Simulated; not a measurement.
# Which way does HgBr + KF ⇌ HgF + KBr run?

Plane-wave DFT with scalar-relativistic PAW potentials, cutoff 420 eV, Γ-centred meshes chosen by cell and gap, Gaussian smearing with energies taken to zero width. Every cell was relaxed (cell and atoms) in a run of its own, within the symmetry of its start. Functional: PBE.

Total energies hold large constants for each element; a whole number of eV per atom of each element is taken off below, which cancels in a balanced reaction.

| compound | lowest structure computed | structures tried | V (Å³/atom) | gap on mesh (eV) | E (eV per formula unit, common shift removed) |
| --- | --- | --- | --- | --- | --- |
| HgBr | I4/mmm | 4 | 34.86 | 2.44 | -1.5021 |
| KF | Fm-3m | 4 | 19.91 | 5.96 | -4.8030 |
| HgF | I4/mmm | 6 | 20.63 | 2.11 | -2.4479 |
| KBr | Fm-3m | 2 | 37.59 | 4.32 | -3.5040 |

**Question.** Work out the reaction energy at 0 K.

**Answer.** ΔE = E(HgF) + E(KBr) − E(HgBr) − E(KF) = 0.353 eV, or 34 kJ per mole of reaction (88 meV/atom). The left side is lower: Hg takes Br and K takes F. Pauling's electronegativities (K 0.82, Hg 2.0; Br 2.96, F 3.98) would pair K with F, the most ionic bond; the result follows that. All four are computed as solids; where they are solids at ordinary conditions entropy changes little. A lower structure that wasn't tried would shift the value, and mixed crystals may lie lower than either side.

Spin-orbit coupling is left out, which matters for the bands of heavy elements. Each cell of HgBr, HgF holds molecules, and where no dispersion correction was added their binding is poorly described.

Cost: 4 timed runs behind this (PBE cell relaxation; inputs of 2 to 4 atoms) took 2.3 to 29 s of wall time each, on 1 to 8 threads of various AMD EPYC and Intel Xeon processors. Launch command of the longest: `dft run input.yaml --threads 1 --pin off --max-ram 2560MiB --backend cpu --events-out ev --progress --plain --runs-dir out`. The hosts were shared with other jobs. The program was a development build.
